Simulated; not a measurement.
# VCl2O: how the settings move a single-point run

Aim: see which settings change the result for VCl2O, by how much, and at what cost.

Computed with an electronic-structure code (reference: DFT, PBE, PAW with the program's default frozen-core files, scalar-relativistic, unless a step's input says otherwise).

## 1. The system as given

Symmetry: Immm, No. 71, orthorhombic system. The conventional cell has a = 3.518 Å, b = 3.642 Å, c = 13.089 Å, α = 90.00°, β = 90.00°, γ = 90.00°. V (site symmetry mmm) is surrounded by 2 O at 1.82 Å and 4 Cl at 2.42 Å. Cl (site symmetry mm2) has 2 V at 2.42 Å as nearest neighbours. O (site symmetry mmm) has 2 V at 1.82 Å as nearest neighbours.

Structure file:

```
V Cl O
1.0
    -1.75894    1.82108    6.54455
     1.75894   -1.82108    6.54455
     1.75894    1.82108   -6.54455
V Cl O
1 2 1
Direct
  0.50000 0.00000 0.50000
  0.62718 0.62718 0.00000
  0.37282 0.37282 0.00000
  0.00000 0.00000 0.00000
```

## 2. Reference

The input, input.yaml:

```yaml
crystal:
  lattice:
    - [-1.758944, 1.82108, 6.544549]
    - [1.758944, -1.82108, 6.544549]
    - [1.758944, 1.82108, -6.544549]
  atoms:
    - { symbol: V, position: [0.5, 0.0, 0.5] }
    - { symbol: Cl, position: [0.627182, 0.627182, 0.0] }
    - { symbol: Cl, position: [0.372818, 0.372818, 0.0] }
    - { symbol: O, position: [0.0, 0.0, 0.0] }
kpoints:
  mp_grid: { grid: [8, 8, 8] }
scf:
  occupations: { method: fermi_dirac, width: 0.05 }
  lower_state_search: "off"
hamiltonian:
  xc: pbe
  pseudopotentials: { kind: paw }
output:
  forces: true
  stress: true
  eigenvalues: true
  populations: true
  dos: { projected: true, de: 0.1, e_range: [-8, 5] }
```

On the command line:

```
$ dft run input.yaml --threads 2 --pin off --max-ram 6144MiB --backend cpu --events-out ev --progress --plain --runs-dir out
```

## 3. Variant: xc pbesol, ecutwfc 400 eV

input.yaml, as its differences from that of step 2:

```diff
@@ -16,3 +16,3 @@
 hamiltonian:
-  xc: pbe
+  xc: pbesol
   pseudopotentials: { kind: paw }
@@ -23,2 +23,3 @@
   populations: true
-  dos: { projected: true, de: 0.1, e_range: [-8, 5] }
+basis:
+  ecutwfc: "400 eV"
```

Q: Predict the outcome of this session. Wanted: for each run, ending; energy change; pressure; gap; force.

The runs gave:

```
                         run     ending   energy change  pressure (GPa)  gap (eV)  force (eV/Å)  cycles   time
                   reference  converged               -            -3.5      0.00          0.11       7  2.6 s
1: xc pbesol, ecutwfc 400 eV  converged  not comparable            -6.5      0.00          0.42       8  2.7 s
```

Times don't compare one to one where runs were asked for different outputs or read a saved state (see the inputs); cycles may leave out searches for a lower state.

Residual by cycle in the longest SCF loop of each run; runs are numbered as in the table. The quantity is the density residual dr2, in eV.

```
cycle  reference   run 1
    1    0.00949  0.0916
    2     0.0021   0.254
    3     5.6e-5  0.0212
    4     4.4e-5  1.9e-4
    5     2.7e-6  1.1e-5
    6     2.5e-7  1.3e-6
    7     3.6e-8  1.9e-7
    8          -  6.6e-9
```

**Reading.** After a change of functional the difference of the totals has no physical meaning; the pressure goes from -3.5 to -6.5 GPa and the largest force goes from 0.11 to 0.42 eV/Å. The cutoff changed too. The cutoff is under what these potentials recommend, as the log warns, so basis error is mixed in. Run 1 ran under the cutoff that the potentials recommend, as the log warns, so basis error is mixed into its values. The reference leaves spin out although V can carry a moment, so its state need not be the lowest.

No run allows spin polarisation, though the cell holds V.

Cost: of two timed runs behind this (inputs of 4 atoms), the shorter needed 2.6 s of wall time and the longer 2.7 s, on 2 threads of Intel Xeon 6975P-C (Granite Rapids). The hosts were shared, and the program was a development build.
